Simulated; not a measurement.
Calculated 119Sn Mössbauer parameters for SnCl₂

Cell: a computed structure from the Materials Project (it need not be an observed phase).

```cif
data_SnCl2
_symmetry_space_group_name_H-M 'Pnma'
_symmetry_Int_Tables_number 62
_cell_length_a 8.0636
_cell_length_b 4.2895
_cell_length_c 9.6226
_cell_angle_alpha 90.000
_cell_angle_beta 90.000
_cell_angle_gamma 90.000
loop_
_atom_site_label
_atom_site_type_symbol
_atom_site_symmetry_multiplicity
_atom_site_Wyckoff_symbol
_atom_site_fract_x
_atom_site_fract_y
_atom_site_fract_z
Sn Sn 4 c 0.7734 0.7500 0.5626
Cl5 Cl 4 c 0.5220 0.2500 0.8527
Cl6 Cl 4 c 0.1444 0.2500 0.0785
```

One atom of each set is listed.

Level of theory: DFT, PBE, plane waves and PAW, scalar-relativistic, 420 eV cutoff, Γ-centred 4×7×3 k-points, Fermi–Dirac smearing 0.02 eV.

Isomer shifts (against SnO₂) follow from the electron density at the nucleus, δ = α(ρ − ρ₀), with α = 0.099 mm s⁻¹ a₀³ and ρ₀ = 183191.44 a₀⁻³ from a line fitted to 8 measured compounds at this level of theory (rms miss 0.12 mm/s). ΔE_Q = ½eQV_zz(1 + η²/3)^½ with Q = -0.132 b for the 23.9 keV state.

(1) Give the isomer shift and quadrupole splitting of each Sn site.

Answers

(1) 

```csv
site,atoms,first shell,ρ − ρ₀ (a₀⁻³),δ (mm/s),ΔE_Q (mm/s),η
Sn,4,3 Cl at 2.61–2.74 Å; also 2 Cl at 3.05 Å,41.0,4.05,0.79,0.67
```



Without spin–orbit coupling (the program notes it for Sn) the gradients can shift by some per cent, and by up to a factor of two, as the program warns. Shifts outside the range of the fitted compounds (-0.5 to 3.2 mm/s for Sn) are extrapolations.

Run time: the run behind this (12 atoms in its input) took 43 s of wall time on one thread of Arm Neoverse V2. The command was `dft run input.yaml --threads 1 --pin off --max-ram 2560MiB --backend cpu --events-out ev --progress --plain --runs-dir out`. The host was shared, so the time is rough. The program was a development build.
